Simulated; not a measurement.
The cell is COD entry 1526652, as deposited and not checked against the literature; nothing was relaxed.

A run of the program printed the following.

```
hamiltonian.pseudopotentials.datasets: crystal makes datasets for this crystal and solves the spheres of its atoms anew in each pass: cutoff 220.0 eV, the density's 880.0 eV; for an error of 0.50 meV an atom under PBE, 2.0 meV for the cell; an energy difference from a run of another recipe may be off by several times the error for the cell, under r2SCAN by more, where some 0.1 meV an atom stays at smaller errors; Si in spheres of 1.212 Å, 4 of its electrons in bands; Ba in spheres of 1.376 Å, 10 of its electrons in bands
band count auto-derived: 23 (N_el = 28.0; filled up to band 14; 18 by the electrons, moments and atoms)
Ba: output.efg is read without spin–orbit coupling, which moves field gradients at and beside such atoms by some per cent and up to a factor of two; PAW files take it under magnetization.noncollinear and magnetization.spin_orbit
Engine: dft
Pseudopotentials: kind: all_electron
Pseudopotential: Ba, paw, valence charge 10, recommended cutoff 220 eV (normal), Koelling and Harmon's equation, gaussian nucleus
Pseudopotential: Si, paw, valence charge 4, recommended cutoff 220 eV (normal), Koelling and Harmon's equation, gaussian nucleus
Functional definition: PBE
  parameter kappa = 0.804
  parameter beta = 0.06672455060314922
  exchange = pbe_x(kappa = kappa, mu = beta*pi^2/3)
  correlation = pbe_c(beta = beta)
Crystal: 4 atoms, lattice volume = 117.269 Å³
Basis set: ecut = 220 eV, 867 PW (Γ), exchange–correlation on 64×64×40 points (8 copies of the dense FFT grid, shifted against one another)
Bands: 23, of which v1, the nominal top of the filled ones, is band 14 counted from 1 (13 counted from 0)
Symmetry: 8 space group operations
Space group: Cmcm (ITA 63), of the structure as read, at distance tolerance 4.9e-5 Å
k-points: 80 of 392
Non-local potential: Ba, projectors of the file, l = 0: 2, l = 1: 2, l = 2: 2, l = 3: 2
Non-local potential: Si, projectors of the file, l = 0: 1, l = 1: 1
PAW form: soft (Blöchl's): semilocal exchange-correlation on the pseudo side does not see the compensation charge
PAW one-centre angular grid: Ba, 194 points (default); XC on its mesh's 1851 points in the sphere
PAW one-centre angular grid: Si, 110 points (default); XC on its mesh's 1959 points in the sphere
Initial density: superposition of atomic densities (neutral atoms: chi_scale 0, normalization atom)
Initial wavefunctions: pseudopotential atomic-orbital guess
Functional: x = pbe(κ = 0.804, μ = 0.2195149727645171), c = pbe(β = 0.06672455060314922)
iter 1 solved again at ethr=8.85e-3 eV; its pass at ethr=1.00e-1 eV (dr2=2.48e0 eV) is discarded
SCF iter   1: F=—  HF=-458531.386590 eV  |F-HF|=—  |Δ(HF+E_count)|=         —  Δρ=2.63e-2  dr2=2.66e0  ethr=8.85e-3  ⟨swp⟩=3.6  Hψ=11449  notcnv=0
preconditioner: auto → Kerker (q_TF=auto, 2.149 Å⁻¹)  [metal: Δε(μ)=0.019 eV  Ē_g=11.278 eV  σ=0.080 eV  W_gap=0.06  n_scr=26 (ndim 8)  ℏωp=16.8 eV  f_vac=0.002  D(μ)=0.84/eV (n_scr^D=2)]
SCF iter   2: F=—  HF=-458531.042412 eV  |F-HF|=—  |Δ(HF+E_count)|=   3.44e-1  Δρ=1.70e-2  dr2=1.17e0  ethr=8.85e-3  ⟨swp⟩=2.2  Hψ=3696  notcnv=0  defer=4
iter 3 solved again at ethr=2.07e-4 eV; its pass at ethr=4.18e-3 eV (dr2=5.80e-2 eV) is discarded
SCF iter   3: F=—  HF=-458530.838173 eV  |F-HF|=—  |Δ(HF+E_count)|=   2.04e-1  Δρ=4.54e-3  dr2=5.74e-2  ethr=2.07e-4  ⟨swp⟩=4.1  Hψ=9796  notcnv=0  defer=24
SCF iter   4: F=—  HF=-458530.835866 eV  |F-HF|=—  |Δ(HF+E_count)|=   2.31e-3  Δρ=1.46e-3  dr2=1.17e-2  ethr=2.05e-4  ⟨swp⟩=2.5  Hψ=3281  notcnv=0  defer=17
SCF iter   5: F=—  HF=-458530.836315 eV  |F-HF|=—  |Δ(HF+E_count)|=   4.50e-4  Δρ=5.27e-4  dr2=6.12e-4  ethr=4.16e-5  ⟨swp⟩=3.4  Hψ=3958  notcnv=0  defer=10
SCF iter   6: F=—  HF=-458530.836616 eV  |F-HF|=—  |Δ(HF+E_count)|=   3.01e-4  Δρ=2.66e-4  dr2=1.24e-4  ethr=2.18e-6  ⟨swp⟩=4.1  Hψ=5305  notcnv=0  defer=5
SCF iter   7: F=—  HF=-458530.836674 eV  |F-HF|=—  |Δ(HF+E_count)|=   5.82e-5  Δρ=6.21e-5  dr2=6.45e-6  ethr=4.42e-7  ⟨swp⟩=3.0  Hψ=3453  notcnv=0  defer=3
SCF iter   8: F=—  HF=-458530.836669 eV  |F-HF|=—  |Δ(HF+E_count)|=   5.00e-6  Δρ=2.84e-5  dr2=1.39e-6  ethr=2.30e-8  ⟨swp⟩=3.8  Hψ=3772  notcnv=0  defer=2
SCF iter   9: F=—  HF=-458530.836669 eV  |F-HF|=—  |Δ(HF+E_count)|=   2.79e-7  Δρ=1.08e-5  dr2=1.19e-7  ethr=4.98e-9  ⟨swp⟩=3.5  Hψ=3943  notcnv=0  defer=2
SCF iter  10: F=—  HF=-458530.836669 eV  |F-HF|=—  |Δ(HF+E_count)|=   7.26e-8  Δρ=2.72e-6  dr2=9.85e-9  ethr=4.25e-10  ⟨swp⟩=3.8  Hψ=3706  notcnv=0  defer=2
SCF iter  11: F=-458530.836679 eV  HF=-458530.836679 eV  |F-HF|=3.45e-8  |Δ(HF+E_count)|=   9.54e-6  Δρ=1.20e-5  dr2=3.39e-8  ethr=3.52e-11  ⟨swp⟩=4.6  Hψ=5495  notcnv=0  defer=1
SCF 1 converged in 11 iterations: F = -458530.836678 eV  dr2 = 3.39e-8
  Residual-converged pass: ⟨swp⟩=3.5  Hψ=3784  notcnv=0  max |occ|·‖R‖ = 6.6e-6 eV (tolerance 6.7e-6 eV)  dr2=3.40e-8  dr2_onsite=2.30e-9  max |Δocc| = 6.3e-9
  greatest PAW one-centre occupation: 0.950 electrons in one spin orbital (limit 2), on the Ba atom at site 1 (counted from 0), in its partial waves of l = 0
NSCF: frozen V_eff on 65 k-points
SCF converged after 11 iterations
Free energy (F): -458530.836678 eV
Harris-Foulkes:  -458530.836678 eV  (|F-HF|=3.45e-8)
Internal energy: -458530.809192 eV  (E = F + TS)
E sigma→0 (E₀):  -458530.822935 eV
Entropy (-TS):   -0.027486 eV (-6.871 meV/atom)
Past the cutoff: the bands carry plane waves up to 1.75 times it, of which those up to 1.5 times it add -0.000167 eV an atom, each by itself; the spheres take 0.000044 eV an atom off the energy for waves past 1.75 times it
By the cutoff:   a pressure is off by up to 0.004 GPa (1.2 times the spheres' own share and the shells' term, over an atom's volume, and 0.004 GPa: a bound that held against runs at twice the plane waves)
Past the cutoffs: a stress includes 0.0002 GPa for waves and charges beyond them, in addition to the slope of what the spheres take
In the spheres:  the bands' charges fall short by 2.4e-6 e at most (sound up to 1e-3)
Fermi energy:    11.424210 eV
--- Per-component energies (eV) ---
  The terms above E_closure are by the made datasets' own strengths, without shells solved beside the bands.
--- Forces (eV/Å), atoms counted from 1 ---
  atom   1  Ba     0.00000000    -0.05235168     0.00000000
  atom   2  Ba    -0.00000000     0.05235168     0.00000000
  atom   3  Si    -0.00000000     0.14688511     0.00000000
  atom   4  Si     0.00000000    -0.14688511     0.00000000
  max |Σ_I F_I| component: 2.78e-17 eV/Å
--- Stress (GPa, compression-positive) ---
        2.589026      -0.000000       0.000000
       -0.000000       2.911139       0.000000
        0.000000       0.000000       3.458635
  P = ⅓ Tr σ = 2.9863 GPa (29.863 kbar)
--- PAW observables at the nuclei: V_zz in 10²¹ V/m², potentials from the cell's mean, atoms counted from 1 ---
  atom   1  Ba V_zz =    -2.371784   η = 0.4290   by run symmetry: allowed
            electrostatic potential = -9623.424756 V   contact ρ = 2065116.953255 e/Å³
  atom   2  Ba V_zz =    -2.371784   η = 0.4290   by run symmetry: allowed
            electrostatic potential = -9623.424756 V   contact ρ = 2065116.953255 e/Å³
  atom   3  Si V_zz =    +2.537198   η = 0.8307   by run symmetry: allowed
            electrostatic potential = -1362.313342 V   contact ρ = 12821.971957 e/Å³
  atom   4  Si V_zz =    +2.537198   η = 0.8307   by run symmetry: allowed
            electrostatic potential = -1362.313342 V   contact ρ = 12821.971957 e/Å³
--- Band table (eV; the first three rows and the last of 80) ---
  k-point 0: bands = ["-16.5555", "-16.3926", "-2.3660", "-1.9044", "-1.7132", "-1.6274", "-1.3886", "-1.2826", "1.9391", "6.4488", "9.3837", "9.6503", "9.9171", "10.6764", "12.7952", "12.9069", "13.6987", "14.1968", "14.5733", "14.7392"]
  k-point 1: bands = ["-16.5418", "-16.3909", "-2.3202", "-1.8819", "-1.7297", "-1.7040", "-1.4240", "-1.4128", "2.1035", "6.4515", "8.8355", "9.3699", "10.1136", "11.4024", "12.1520", "12.6822", "13.7217", "13.7475", "14.5109", "14.5536"]
  k-point 2: bands = ["-16.5057", "-16.3895", "-2.1928", "-1.9577", "-1.8234", "-1.7403", "-1.6849", "-1.4894", "2.5557", "6.1056", "8.1942", "9.3509", "10.4750", "11.0609", "11.7682", "12.2546", "13.3655", "13.7679", "14.5331", "14.8440"]
  k-point 79: bands = ["-16.4204", "-16.4204", "-2.4614", "-2.4614", "-1.7017", "-1.7017", "-1.5132", "-1.5132", "4.2218", "4.2218", "9.0375", "9.0375", "10.0597", "10.0597", "12.0511", "12.0511", "13.1351", "13.1351", "13.1409", "13.1409"]
```

The cell and starting positions:

```
CELL_PARAMETERS angstrom
2.47550 -5.89350 0.00000
2.47550 5.89350 0.00000
0.00000 0.00000 4.01900
ATOMIC_POSITIONS crystal
Ba 0.14200 0.85800 0.25000
Ba 0.85800 0.14200 0.75000
Si 0.44200 0.55800 0.25000
Si 0.55800 0.44200 0.75000
```

Parts of the input that the log doesn't repeat:

```yaml
  band_path:
    path:
      - [0.0, 0.0, 0.0]
      - [-0.5, 0.5, 0.0]
      - [-0.2941081959, 0.7058918041, 0.0]
      - [0.2941081959, 0.2941081959, 0.0]
      - [0.0, 0.0, 0.0]
      - [0.0, 0.0, 0.5]
      - [0.2941081959, 0.2941081959, 0.5]
      - [-0.2941081959, 0.7058918041, 0.5]
      - [-0.5, 0.5, 0.5]
    npoints: 8
output:
  forces: true
  stress: true
  eigenvalues: true
  efg: { contact_densities: true }
```

Q: Write the input that produced this log.

A: 
```yaml
crystal:
  lattice:
    - [2.4755, -5.8935, 0.0]
    - [2.4755, 5.8935, 0.0]
    - [0.0, 0.0, 4.019]
  atoms:
    - { symbol: Ba, position: [0.142, 0.858, 0.25] }
    - { symbol: Ba, position: [0.858, 0.142, 0.75] }
    - { symbol: Si, position: [0.442, 0.558, 0.25] }
    - { symbol: Si, position: [0.558, 0.442, 0.75] }
kpoints:
  mp_grid: { grid: [7, 7, 8] }
  band_path:
    path:
      - [0.0, 0.0, 0.0]
      - [-0.5, 0.5, 0.0]
      - [-0.2941081959, 0.7058918041, 0.0]
      - [0.2941081959, 0.2941081959, 0.0]
      - [0.0, 0.0, 0.0]
      - [0.0, 0.0, 0.5]
      - [0.2941081959, 0.2941081959, 0.5]
      - [-0.2941081959, 0.7058918041, 0.5]
      - [-0.5, 0.5, 0.5]
    npoints: 8
scf:
  occupations: { method: fermi_dirac, width: 0.08 }
hamiltonian:
  xc: pbe
  pseudopotentials: { kind: all_electron, datasets: crystal }
output:
  forces: true
  stress: true
  eigenvalues: true
  efg: { contact_densities: true }
```
This is the input that was run; digits and keys that the log doesn't show could differ in an equivalent one.

The run behind this (4 atoms in its input) took 39 s (wall time) on one thread (processor not recorded). The program was a development build.
